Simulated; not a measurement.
**LiBH4: a single-point run**

Aim: the field gradients at the nuclei of LiBH4, from a sound single-point run.

Program: an electronic-structure code. Level of theory: DFT, PBE, plane-wave PAW, default files, scalar-relativistic. These are calculated values, not measurements.

### 1 The system as given

Symmetry: Pnma, No. 62, orthorhombic system. The conventional cell has a = 6.951 Å, b = 4.338 Å, c = 6.620 Å, α = 90.00°, β = 90.00°, γ = 90.00°. Li (site symmetry m) has 9 H at 1.96 to 2.34 Å and 1 B at 2.34 Å as nearest neighbours. B (site symmetry m) is surrounded by 4 H at 1.22 Å. H (site symmetry 1) has 1 B at 1.22 Å as nearest neighbours. Around H (site symmetry m) lie 1 B at 1.22 Å.

Structure file:

```cif
data_structure
_symmetry_space_group_name_H-M 'Pnma'
_symmetry_Int_Tables_number 62
_cell_length_a 6.9508
_cell_length_b 4.3380
_cell_length_c 6.6204
_cell_angle_alpha 90.000
_cell_angle_beta 90.000
_cell_angle_gamma 90.000
_cell_volume 199.62
loop_
_atom_site_label
_atom_site_type_symbol
_atom_site_symmetry_multiplicity
_atom_site_Wyckoff_symbol
_atom_site_fract_x
_atom_site_fract_y
_atom_site_fract_z
_atom_site_occupancy
Li1 Li 4 c 0.15976 0.25000 0.10909 1
B1 B 4 c 0.30346 0.25000 0.42830 1
H1 H 8 d 0.30098 0.52526 0.92741 1
H2 H 4 c 0.90818 0.25000 0.92438 1
H3 H 4 c 0.39976 0.25000 0.27407 1
```

### 2 The run

Contents of input.yaml:

```yaml
crystal:
  lattice:
    - [6.95079678, 0.0, 0.0]
    - [0.0, 4.33803649, 0.0]
    - [0.0, 0.0, 6.62037165]
  atoms:
    - { symbol: Li, position: [0.1597591, 0.25, 0.1090878] }
    - { symbol: Li, position: [0.8402409, 0.75, 0.8909122] }
    - { symbol: Li, position: [0.3402409, 0.75, 0.6090878] }
    - { symbol: Li, position: [0.6597591, 0.25, 0.3909122] }
    - { symbol: B, position: [0.30346463, 0.25, 0.42829525] }
    - { symbol: B, position: [0.69653537, 0.75, 0.57170475] }
    - { symbol: B, position: [0.19653537, 0.75, 0.92829525] }
    - { symbol: B, position: [0.80346463, 0.25, 0.07170475] }
    - { symbol: H, position: [0.30098428, 0.52525927, 0.92740526] }
    - { symbol: H, position: [0.69901572, 0.02525927, 0.07259474] }
    - { symbol: H, position: [0.19901572, 0.47474073, 0.42740526] }
    - { symbol: H, position: [0.80098428, 0.97474073, 0.57259474] }
    - { symbol: H, position: [0.69901572, 0.47474073, 0.07259474] }
    - { symbol: H, position: [0.30098428, 0.97474073, 0.92740526] }
    - { symbol: H, position: [0.80098428, 0.52525927, 0.57259474] }
    - { symbol: H, position: [0.19901572, 0.02525927, 0.42740526] }
    - { symbol: H, position: [0.90818412, 0.25, 0.92437831] }
    - { symbol: H, position: [0.09181588, 0.75, 0.07562169] }
    - { symbol: H, position: [0.59181588, 0.75, 0.42437831] }
    - { symbol: H, position: [0.40818412, 0.25, 0.57562169] }
    - { symbol: H, position: [0.39976355, 0.25, 0.27406573] }
    - { symbol: H, position: [0.60023645, 0.75, 0.72593427] }
    - { symbol: H, position: [0.10023645, 0.75, 0.77406573] }
    - { symbol: H, position: [0.89976355, 0.25, 0.22593427] }
kpoints:
  mp_grid: { grid: [4, 7, 4] }
scf:
  occupations: { method: fermi_dirac, width: 0.02 }
  convergence: { dr2_threshold: 1.0e-20 }
  max_iter: 60
hamiltonian:
  xc: pbe
  pseudopotentials: { kind: paw }
output:
  forces: true
  stress: true
  populations: true
  efg:
    quadrupole_moments_barn: { Li: -0.0401, B: 0.04059, H: 0.00285783 }
    contact_densities: true
```

On the command line:

```
dft run input.yaml --threads 1 --pin off --max-ram 2560MiB --backend cpu --events-out ev --progress --plain --runs-dir out
```

What happens when this is run?

This run ends as converged. That alone doesn't make the input a sound one.

The suspect setting: scf.convergence.dr2_threshold is 1.0e-20. What could go wrong: threshold needlessly tight. Once met, so tight a threshold does no harm; it costs cycles.

The test: delete scf.convergence.dr2_threshold (the default then holds).

Time and hardware: of two timed runs behind this (inputs of 24 atoms), the shorter took 21 s of wall time and the longer 28 s, on one thread of Intel Xeon Platinum 8259CL (Skylake/Cascade Lake). The hosts were shared with other jobs. The program was a development build.
